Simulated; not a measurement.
CdSe: the change of energy above lowest point with volume scale

Free energy against uniform scaling of the volume at fixed shape and fractions; periodic cell, basis, potentials, k mesh and filling as listed. The results are calculated, by an electronic-structure code.

The cell before it is scaled or strained (space group Fm-3m, No. 225):
```
cell vectors (Å)
   0.0000     2.8740     2.8740
   2.8740     0.0000     2.8740
   2.8740     2.8740     0.0000
atoms (fractions of the cell vectors)
Cd  0.00000  0.00000  0.00000
Se  0.50000  0.50000  0.50000
```

Settings of every row: functional PBEsol; dispersion none; potentials all-electron LAPW; k mesh 6x6x6; k shift 0x0x0; occupations fermi dirac; smearing width 0.05 eV; spin none; basis error target 0.001 eV/atom.

Limits: coarse k mesh, up to 40 meV an atom off; minimum outside the range; the cell comes from a prototype or a list of computed structures and needn't be the stable phase.

```csv
row,volume scale,V (Å³/atom),energy above lowest point (meV/atom)
1,0.94,22.315,0
2,0.97,23.027,4.9
3,1,23.739,18
4,1.03,24.451,?
5,1.06,25.163,63.6
```

Question: what energy above lowest point should row 4 give?

Worked fit of energy above lowest point. Take u = (V_r/V)^(2/3) − 1 with V_r = 23.383 Å³ an atom, which is twice the finite (Eulerian) strain; such expansions in the strain, on which the Birch-Murnaghan equation of state is built, carry the rest volume and the bulk modulus. The shown rows have u = 0.03166, 0.01028, -0.01002, -0.04773. Least squares give energy above lowest point = 10.53 − 643.7 × u + 9813 × u² meV/atom; a straight line predicts inner rows, each left out in turn, worse (root mean square 9.7 against 0.095 meV/atom). All shown rows lie on it to the printed digit. The withheld row has u = -0.02934, so the fit gives 10.53 − 643.7 × (-0.02934) + 9813 × (-0.02934)² = 37.9 meV/atom.

The calculation gave 37.9 meV/atom. The fit meets it to the printed digit.

Time and hardware: 5 timed runs behind this (inputs of 2 atoms) took 3.2 to 3.6 s of wall time each (median 3.3 s), on one thread of Arm Neoverse V2. The hosts were shared, so the times are rough. The program was a development build.
